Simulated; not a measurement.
BaMg2Sb2: reading a single point

```
Mg Sb Ba
1.0
     2.36309    4.09299    0.00000
    -2.36309    4.09299    0.00000
     0.00000    0.00000    8.02558
Mg Sb Ba
2 2 1
Direct
  0.33330 0.33340 0.62470
  0.66670 0.66660 0.37530
  0.33330 0.33340 0.26800
  0.66670 0.66660 0.73200
  0.00000 0.00000 0.00000
```

Single point with PBE0, no spin polarisation. Cutoff 420 eV, PAW datasets, 6×6×4 Γ-centred k mesh, gaussian filling (width 0.1745 eV).

(1) Is it stable against the elements?

(2) Which element gives electrons and which takes them?

(3) What do density and ELF say about some of the short contacts?

(4) Metal or insulator? Give the gap.

(5) Which atom feels the largest force, and which way?

(6) Is the cell too large or too small?

Origin: a database entry at a rescaled volume. Caveats: no spin-orbit coupling, which can shift this gap by tenths of an eV; wide smearing; the exchange threshold is loose for a stress; the SCF threshold is loose for a stress.

Run time, from the program's own first density: 9.5 min on 2 threads of Arm Neoverse V1 (shared host), peak memory 3.3 GiB. The time holds forces, stress, Bader, DOS, bands, ELF.

## Answers

(1) -0.96 eV an atom against the elements' usual phases (free molecules for gases, crystals otherwise, with no correction for O₂ or N₂), so it is bound against them; other compounds may still compete. Relaxing would lower it.

(2) Bader charges in e: Ba +1.31, Mg +1.53, Sb -2.19. In the mean Mg gives up most and Sb takes most.

(3) Mg–Sb at 2.86 Å: least valence density 0.17 e/Å³ and ELF 0.10 there, a closed-shell (ionic or weak) contact. Ba–Sb at 3.47 Å: least valence density 0.13 e/Å³ and ELF 0.15 there, a closed-shell (ionic or weak) contact. Ba–Mg at 4.06 Å: least valence density 0.05 e/Å³ and ELF 0.06 there, a closed-shell (ionic or weak) contact. Both are smooth PAW fields, read partly inside the augmentation spheres.

(4) The gap is 1.94 eV, indirect (the least direct gap found is 2.85 eV).

(5) The largest is on Sb3 (and as large on other atoms): 0.06 eV/Å, components (0.00, 0.00, -0.06). It makes 108° with the line to a nearest neighbour, Mg2 at 2.86 Å.

(6) The pressure is 1.8 GPa (compression positive), so with the atoms held at these fractions the cell would first expand.
